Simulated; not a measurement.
# Te2W: excitons and shallow donors from band masses and screening

Level of theory: DFT PBE+D3(BJ), scalar-relativistic, plane waves, PAW.

Cutoff 420 eV; k points 9×9×2 on the computed 6-atom cell (Γ-centred); Gaussian smearing, width 0.02 eV; no spin polarisation.

Relaxed cell: P6_3/mmc, a = 3.500 Å, b = 3.500 Å, c = 13.743 Å, α = 90.00°, β = 90.00°, γ = 120.00°, 6 atoms in the primitive cell. This form isn't the usual stable structure of the compound.

The calculation gives a Kohn–Sham gap of 0.69 eV, an electron mass of 0.385 mₑ and a hole mass of 0.431 mₑ (harmonic means over x, y, z and over the bands degenerate at each edge), and ε∞ = 18.33 (independent particles, mean of the diagonal). Masses and screening differ among the axes, which the isotropic model averages.

Problem. Estimate the binding energy and radius of a Wannier–Mott exciton and of a shallow donor, and say whether the hydrogenic model can hold.

Solution. The reduced mass is μ = mₙmₕ/(mₙ + mₕ) = 0.203 mₑ, with mₙ and mₕ the band masses. With E_b = 13.606 eV × μ/ε² and a = 0.529 Å × ε/μ (μ in mₑ) the exciton has E_b = 8.2 meV and a = 48 Å. For a donor μ is the electron mass: 15.6 meV and 25 Å. The exciton's radius is 14 times the shortest lattice vector (3.50 Å), so the continuum picture is reasonable. In a polar crystal the ions screen too, so a state bound more weakly than an optical phonon feels the larger static constant, which lowers the energy and widens the orbit. The other way, the small Kohn–Sham gap and the missing local fields make ε∞ too large and the masses tend to be too light, which underbinds. The edges lie at different points of the zone, so the exciton is indirect.

Spin-orbit coupling is left out, which matters for the bands of heavy elements.

Cost: 4 runs of about 12 core-minutes in all, on Arm Neoverse V1 (shared hosts).